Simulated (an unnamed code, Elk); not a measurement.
Density of states of CuI

```cif
data_structure
_symmetry_space_group_name_H-M 'F-43m'
_symmetry_Int_Tables_number 216
_cell_length_a 6.0630
_cell_length_b 6.0630
_cell_length_c 6.0630
_cell_angle_alpha 90.000
_cell_angle_beta 90.000
_cell_angle_gamma 90.000
_cell_volume 222.88
loop_
_atom_site_label
_atom_site_type_symbol
_atom_site_symmetry_multiplicity
_atom_site_Wyckoff_symbol
_atom_site_fract_x
_atom_site_fract_y
_atom_site_fract_z
_atom_site_occupancy
Cu1 Cu 4 c 0.25000 0.25000 0.25000 1
I1 I 4 a 0.00000 0.00000 0.00000 1
```

The runs use the primitive cell with vectors (0.000, 3.031, 3.031), (3.031, 0.000, 3.031), (3.031, 3.031, 0.000) Å, to which the k mesh refers.

Symmetry: F-43m, No. 216, cubic system. Conventional cell: a = 6.063 Å, b = 6.063 Å, c = 6.063 Å, α = 90.00°, β = 90.00°, γ = 90.00°. Around Cu (site symmetry -43m) lie 4 I at 2.63 Å. I (site symmetry -43m) has 4 Cu at 2.63 Å as nearest neighbours.

The cell is COD entry 9004456, as deposited and not checked against the literature; nothing was relaxed. It differs from other determinations.

No spin–orbit coupling, which matters for the heavy atoms here.

These are results of DFT, PBE, all-electron APW+lo, Dirac cores, scalar-relativistic bands (Elk 11.2.3 with local patches), not measurements.

Sampling and basis: a Γ-centred 9×9×9 k mesh, Fermi–Dirac smearing of 0.0272 eV, R·Kmax = 8 on the mean sphere radius, lmax = 10, no spin polarisation; the unnamed code's LAPW agrees with Elk's plain run of this crystal within 0.15 eV in the gap (where the two part, Elk's levels and gaps are left out).

States per eV and cell, averaged over 0.4 eV, from -6.0 to 6.9 eV, with energies (bin centres) from the valence-band top; empty bins are left out. The partial columns, the largest 5 alone, are parts inside the muffin-tin spheres by angular momentum, or the part between the spheres (interstitial), summed over atoms of an element.

```tsv
E (eV)	total	Cu d	interstitial	I p	Cu s	Cu p
-5.9	0.02	0.00	0.01	0.01	0.00	0.00
-5.5	1.64	0.04	0.82	0.56	0.19	0.02
-5.1	2.50	0.09	1.23	0.85	0.28	0.02
-4.7	0.84	0.09	0.38	0.30	0.05	0.01
-4.3	1.79	0.25	0.77	0.68	0.03	0.05
-4.0	4.33	0.95	1.57	1.65	0.03	0.12
-3.6	4.44	1.15	1.49	1.67	0.01	0.11
-2.0	6.62	5.94	0.59	0.02	0.01	0.01
-1.6	8.92	7.88	0.81	0.10	0.04	0.03
-1.3	4.76	3.73	0.58	0.32	0.03	0.06
-0.9	3.64	2.54	0.53	0.47	0.02	0.06
-0.5	1.63	1.03	0.25	0.30	0.01	0.03
-0.1	0.37	0.22	0.06	0.08	0.00	0.01
0.3	0.01	0.00	0.00	0.00	0.00	0.00
1.4	0.01	0.00	0.01	0.00	0.00	0.00
1.8	0.06	0.00	0.03	0.01	0.01	0.00
2.2	0.24	0.00	0.12	0.02	0.05	0.00
2.6	0.71	0.02	0.37	0.07	0.15	0.02
3.0	1.58	0.07	0.87	0.15	0.28	0.05
3.4	2.06	0.11	1.15	0.20	0.34	0.07
3.7	1.17	0.06	0.67	0.12	0.17	0.05
4.1	0.84	0.04	0.51	0.09	0.08	0.05
4.5	1.43	0.06	0.92	0.15	0.08	0.10
4.9	1.80	0.08	1.18	0.17	0.07	0.14
5.3	1.13	0.04	0.76	0.07	0.02	0.14
5.7	1.87	0.06	1.25	0.12	0.01	0.23
6.1	1.92	0.07	1.27	0.15	0.02	0.21
6.4	1.27	0.04	0.82	0.13	0.02	0.13
6.8	1.24	0.05	0.78	0.16	0.02	0.11
```

Which of the resolved shells contributes most in the top eV of the valence band?

Cu d, with 67 % of all states there; I p follows with 15 %.

Where is the centre of the filled Cu d states between -14 eV and the top of the filled states?

-1.80 eV from the valence-band top.

Wall-clock times with 2 atoms in the input: unnamed code, 27 s on one thread of Arm Neoverse V2. The times give a sense of scale. The hosts were shared, so the times are rough. The unnamed code was a development build.
